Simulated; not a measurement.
GaP under changes of volume

One of the cells (20.236 Å³/atom); the others are scaled copies at fixed shape and fractional positions:

```xyz
4
Lattice="3.8417 0.0000 0.0000 -1.9209 3.3270 0.0000 0.0000 0.0000 6.3329" Properties=species:S:1:pos:R:3 pbc="T T T"
Ga    0.0000    2.2180    0.0003
Ga    1.9209    1.1090    3.1668
P     0.0000    2.2180    2.3682
P     1.9209    1.1090    5.5346
```

Measurements of this composition are mostly on another form, of space group No. 216.

* Program: an electronic-structure code
* Functional: PBE
* Potentials or basis: NC
* Cutoff: 1088 eV (not typed: the program's choice for these potentials)
* k mesh: 8 × 8 × 4
* Occupations: fermi-dirac, width 0.05 eV
* Spin: no spin polarisation

```tsv
volume (Å³/atom)	energy over the lowest point (meV/atom)	pressure (GPa)	gap on the mesh (eV)	largest force (eV/Å)
19.022	?	?	?	?
19.427	27.26	6.5	1.47	0.018
19.831	13.51	4.4	1.42	0.011
20.236	4.72	2.6	1.36	0.003
20.641	0.36	0.9	1.31	0.003
21.046	0.00	-0.6	1.27	0.010
21.450	3.22	-1.9	1.22	0.015
```

**Question.** What does the run at 19.022 Å³/atom give?

**Answer.** Energy over the lowest point 46.50 meV/atom; pressure 8.8 GPa; gap on the mesh 1.44 eV; largest force 0.027 eV/Å.

Worked out: A Birch-Murnaghan fit of order 3 (a polynomial in V^(-2/3)) to the other rows has its minimum at 20.88 Å³/atom with B0 = V·E''(V) = 76 GPa and B' = 4.6 at fixed shape and positions, which overstates the stiffness. It gives 46.58 meV/atom at 19.022 Å³/atom, against the run's 46.50, and -dE/dV = 8.8 GPa, against 8.8. A straight line through the other rows of the gap, of slope -2.52 eV per unit of ln V, extrapolates to 1.52 eV, against the run's 1.44.

Energies are extrapolated to zero smearing.

A mesh can miss the band edges. Spin-orbit coupling on Ga is left out.

Cost: 7 timed runs behind this (PBE single point; inputs of 4 atoms) needed 7.2 to 8.1 s of wall time each (median 7.7 s), on 2 threads of Arm Neoverse V2. Launch command: `dft run input.yaml --threads 2 --pin off --max-ram 5120MiB --backend cpu --events-out ev --progress --plain --runs-dir out`. The hosts were shared, and the program was a development build.
